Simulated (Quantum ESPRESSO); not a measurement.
Crystal: CSO.

```xyz
3
Lattice="2.6007 -3.6279 0.0000 2.6007 3.6279 0.0000 -0.9310 0.0000 4.1416" Properties=species:S:1:pos:R:3 pbc="T T T"
S     0.6916    0.0000    4.1354
O     3.6703    0.0000    1.8075
C     2.7876    0.0000    1.0286
```

The cell comes from a database or a generator and needn't be the stable form of this composition.

- Program: Quantum ESPRESSO 7.5
- Task: phonons
- Functional: PBEsol
- Potentials or basis: GBRV 1.5 PBEsol
- Cutoff: 612 eV
- Density cutoff: 4898 eV
- k mesh: 4 × 4 × 4, shifted
- Occupations: fermi-dirac, width 0.05 eV
- Spin: no spin polarisation
- Mixing beta: 0.5
- Most SCF iterations: 120
- SCF threshold: 6e-10 Ry

The cell and the atoms were relaxed first, to 23.53 Å³/atom (a = 4.230 Å, b = 4.230 Å, c = 4.141 Å, α = 99.49°, β = 99.49°, γ = 99.89°), and the response was taken there.

The first run showed a gap, so the response started from a second, tighter run with fixed occupations.

**Question.** Which infrared line is the strongest?

**Answer.** The A' mode at 2072 cm⁻¹, with 30.7 (D/Å)²/amu summed over its components.

Optical modes at Γ, degenerate ones joined, polar ones without the macroscopic field:
```csv
cm⁻¹,components,symmetry,active in,"IR intensity, summed ((D/Å)²/amu)"
68,1,A'',IR and Raman,0.03
69,1,A',IR and Raman,0.03
505,1,A',IR and Raman,0.06
506,1,A'',IR and Raman,0.06
876,1,A',IR and Raman,0.12
2072,1,A',IR and Raman,30.71
```

Zone-centre frequencies without and with the macroscopic field along z (cm⁻¹):
|  | optical modes in rising order |
| --- | --- |
| without | 68 69 505 506 876 2072 |
| with the field | 68 70 505 506 877 2112 |

Born effective charge tensors (e):
atom 1, S
```
-0.52  0.00 -0.52
 0.00  0.06  0.00
-0.52  0.00 -0.41
```
atom 2, O
```
-1.41  0.00 -1.09
 0.00 -0.19  0.00
-1.10  0.00 -1.17
```
atom 3, C
```
1.93 0.00 1.61
0.00 0.13 0.00
1.61 0.00 1.58
```

Run time: the PBEsol phonon run behind this took 2.9 min (wall time) on 4 MPI ranks of Intel Xeon 6975P-C (Granite Rapids). The host was shared with other jobs.
